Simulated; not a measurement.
ZrSi (Cmcm), stationary points along a deformation path

Theory: DFT PBEsol, scalar-relativistic, plane waves, PAW. Settings: plane waves to 420 eV, k-mesh 16×16×14 (Γ-centred), Gaussian smearing 0.15 eV. No spin polarisation. Energies are free energies at this smearing, counted from the undisturbed cell; pressure is positive in compression.

The undisturbed cell (relaxed at this level; it needn't be the usual structure):

```
Zr Si
1.0
     1.86515   -4.94054    0.00000
     1.86515    4.94054    0.00000
     0.00000    0.00000    3.74170
Zr Si
2 2
Direct
  0.35475 0.64525 0.75000
  0.64525 0.35475 0.25000
  0.07858 0.92142 0.75000
  0.92142 0.07858 0.25000
```

At fixed volume and fractional coordinates, lengths along (0.000, 0.000, 1.000) are scaled against those across it; ρ is that ratio over its starting value. V = 17.240 Å³/atom. Δσ is the stress along the axis less the mean stress across it (compression positive).

```
    ρ  ΔE (meV/atom)  Δσ (GPa) space group
0.800          287.6     32.43         Cmcm
0.850          159.8     26.30         Cmcm
0.920           43.2     14.27         Cmcm
0.960           10.5      7.10         Cmcm
1.000            0.0      0.08         Cmcm
1.050           14.6     -8.42         Cmcm
1.100           55.8    -16.15         Cmcm
1.200          199.5    -29.82         Cmcm
1.300          401.5    -39.67         Cmcm
```

Q: How does the stress give the slope of the energy, and where is the energy stationary?

A: Along the path d ln(length) is 2/3 d ln ρ on the axis and −1/3 d ln ρ across it, so dE/d ln ρ = −(2/3) V Δσ: the energy falls with ρ where Δσ is positive. Δσ vanishes or changes sign between ρ = 1.000 and 1.050, a minimum (near 1.00 by linear interpolation). Pairs of stationary points between two samples would go unseen, and could change a minimum read from distant neighbours into a maximum.

Q: Integrate that slope from ρ = 1 to 1.200 by the trapezoid rule.

A: With V/N in Å³ and 1 eV/Å³ = 160.2 GPa the slopes at ρ = 1.000, 1.050, 1.100, 1.200 are -6, 604, 1158, 2139 meV/atom per unit of ln ρ. The steps add 14.6 + 41.0 + 143.4 = 199.0 meV/atom, against 199.5 from the energies; the trapezoid rule misses the curvature of the slope within each step.

Forces appear on the atoms along this scan, and letting them relax would lower the energy and soften the response. In a metal these slopes depend on the k mesh and the smearing.

Cost: 9 runs of about 7.3 core-minutes in all, on Arm Neoverse V1 (shared hosts).